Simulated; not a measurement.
The system is TlNi2S2.

```xyz
5
Lattice="-1.8960 1.8960 6.3850 1.8960 -1.8960 6.3850 1.8960 1.8960 -6.3850" Properties=species:S:1:pos:R:3 pbc="T T T"
Tl    0.0000    0.0000    0.0000
Ni    1.8960    0.0000    3.1925
Ni    0.0000    1.8960    3.1925
S     0.0000    0.0000    8.1728
S     0.0000    0.0000    4.5972
```

Base run:

```yaml
Program: an electronic-structure code
Functional: r2SCAN
Potentials_or_basis: built-in PAW
Cutoff: 500 eV
Density_cutoff: 2000 eV
k_mesh: 7 × 7 × 7
Occupations: fermi-dirac, width 0.05 eV
Spin: non-collinear spin, ferromagnetic start, spin-orbit coupling
Starting_moments: "[[0.0, 0.0, 0.0], [1.0, 0.0, 0.0], [1.0, 0.0, 0.0], [0.0, 0.0, 0.0], [0.0, 0.0, 0.0]] μB"
```

Its results: band gap on the k mesh none (metal or under the smearing width); pressure -3.7 GPa; net moment 2.89 μB per cell; largest force 1.439 eV/Å.

Question: The run is repeated on the same cell with these changes: functional from r2SCAN to PBEsol; cutoff from 500 eV to 420 eV; density cutoff from 2000 eV to 1680 eV. What comes out?

Answer: Band gap on the k mesh none (metal or under the smearing width); pressure -9.5 GPa; net moment 0.31 μB per cell; largest force 1.962 eV/Å.

Caveats: the PAW data sets come from PBE, with cores solved anew for the run's functional, which leaves a small shift of forces and pressure; forces of over 1 eV/Å show positions far from the minimum, so gaps and moduli don't describe the material at rest; the magnetic or orbital state may not be the lowest (some runs).

Not every run made on this cell is shown here.

Wall-clock times with 5 atoms in the input: PBEsol band structure with spin-orbit coupling, 2.6 min on 2 threads of Intel Xeon Platinum 8375C (Ice Lake); r2SCAN band structure with spin-orbit coupling, 3.6 min on 2 threads of Intel Xeon 6975P-C (Granite Rapids). Launch command: `dft run input.yaml --threads 2 --pin off --max-ram 5632MiB --backend cpu --events-out ev --progress --plain --runs-dir out`. Each time covers all that its run computed. The hosts were shared, and the program was a development build.
